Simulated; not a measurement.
A run on TiO₂ that went wrong

The input below was meant for crystalline TiO₂, with PBE, plane waves and PAW.

```yaml
crystal:
  lattice:
    - [2.706034, -2.706655, 0.0]
    - [2.706034, 2.706655, 0.0]
    - [-2.633531, 0.0, 4.796637]
  atoms:
    - { symbol: Ti, position: [0.0947175778, 0.8691075918, 0.2422258614] }
    - { symbol: Ti, position: [0.9000912455, 0.1623504421, 0.7884914682] }
    - { symbol: O, position: [0.3413271259, 0.0941653311, 0.6570125825] }
    - { symbol: O, position: [0.6699812264, 0.920283193, 0.3483756267] }
    - { symbol: O, position: [0.9535829897, 0.6386725522, 0.8575072003] }
    - { symbol: O, position: [0.1288666961, 0.3071137984, 0.179489249] }
basis:
  ecutwfc: 420
kpoints:
  mp_grid: { grid: [6, 6, 4] }
hamiltonian:
  xc: pbe
scf:
  occupations: { method: gaussian, width: 0.02 }
output:
  forces: true
  stress: true
  eigenvalues: true
relax:
  adjacent_minimum: "off"
  f_tol: 0.005
  max_steps: 1
  cell: { stress_tol: 0.05 }
```

Command:

```bash
dft run input.yaml --threads 1 --pin off --max-ram 2560MiB --backend cpu --events-out ev --progress --plain --runs-dir out
```

From the log (HF is the Harris–Foulkes energy, dr2 the density residual in eV):

```text
Pseudopotential: Ti, paw, valence charge 12, recommended cutoff 420 eV (normal)
Pseudopotential: O, paw, valence charge 6, recommended cutoff 420 eV (normal)
Crystal: 6 atoms, lattice volume = 70.264 Å³
Basis set: ecut = 420 eV, 1363 PW (Γ), exchange–correlation on 54×54×80 points (8 copies of the dense FFT grid, shifted against one another)
Bands: 30, of which v1, the nominal top of the filled ones, is band 24 counted from 1 (23 counted from 0)
Symmetry: 1 space group operations
Space group: P1 (ITA 1), of the structure as read, at distance tolerance 4.1e-5 Å
k-points: 76 of 144 (time reversal used)
Initial density: superposition of atomic densities, corrected by the library's trained network
SCF iter   1: HF=-7276.677029 eV  Δρ=3.59e-3  dr2=3.65e-3
SCF iter   2: HF=-7276.678186 eV  Δρ=1.90e-3  dr2=9.00e-4
SCF iter   3: HF=-7276.678962 eV  Δρ=7.71e-4  dr2=3.90e-4
SCF iter   4: HF=-7276.678956 eV  Δρ=2.29e-4  dr2=3.53e-5
   ...
SCF iter  10: HF=-7276.678856 eV  Δρ=1.88e-6  dr2=3.64e-9
SCF iter  11: HF=-7276.678856 eV  Δρ=6.83e-7  dr2=5.23e-10
SCF iter  12: F=-7276.678856 eV  HF=-7276.678856 eV  Δρ=2.55e-7  dr2=4.79e-11
SCF 1 converged in 12 iterations: F = -7276.678856 eV  dr2 = 4.79e-11
relax step   1: F+E_penalty+E_count = -7276.67885621 eV  Δ(F+E_penalty+E_count) = +0.000e0 eV  max|allowed force component| = 3.698e0 eV/Å  Δτ_max = 0.0000 Å  P = +6.751 GPa  Ω = 70.264 Å³  (12 SCF iters, accepted)
Step failed. What follows is not a result of the run: it is the report of the last solve that finished, which converged after 12 SCF iterations.
Free energy (F): -7276.678856 eV
E sigma→0 (E₀):  -7276.678856 eV
Fermi energy:    8.193989 eV
--- Forces (eV/Å), atoms counted from 1 ---
  atom   1  Ti    -0.62507098    -0.41791686     3.69817476
  atom   2  Ti    -1.36467461    -1.67405912    -3.30156689
  atom   3  O     -0.71080469    -0.09396299     1.41093187
  atom   4  O      0.55664795    -1.17727680    -0.58059058
  atom   5  O      1.78265334     2.16900540    -1.10915570
  atom   6  O      0.36125019     1.19421155    -0.11779131
--- Stress (GPa, compression-positive) ---
        5.153973      15.066657      -1.391841
       15.066657       4.770630       2.007761
       -1.391841       2.007761      10.329447
  P = ⅓ Tr σ = 6.7513 GPa (67.513 kbar)
```

**Question.** Name the fault and the cure.

**Answer.** The fault is a relaxation cut at too few steps. Forces or stress still stood over their tolerances at the last step allowed. The cure is more steps.

Mended input, as a difference:

```diff
 relax:
-  max_steps: 1
+  max_steps: 100
```

Result of the mended run: a pressure of 0.01 GPa, a gap on the mesh of 2.18 eV.

Time of the mended run: 5.7 min on 1 thread of Intel(R) Xeon(R) Processor @ 2.50GHz (Skylake/Cascade Lake), with other jobs on the host, peak memory 0.43 GiB.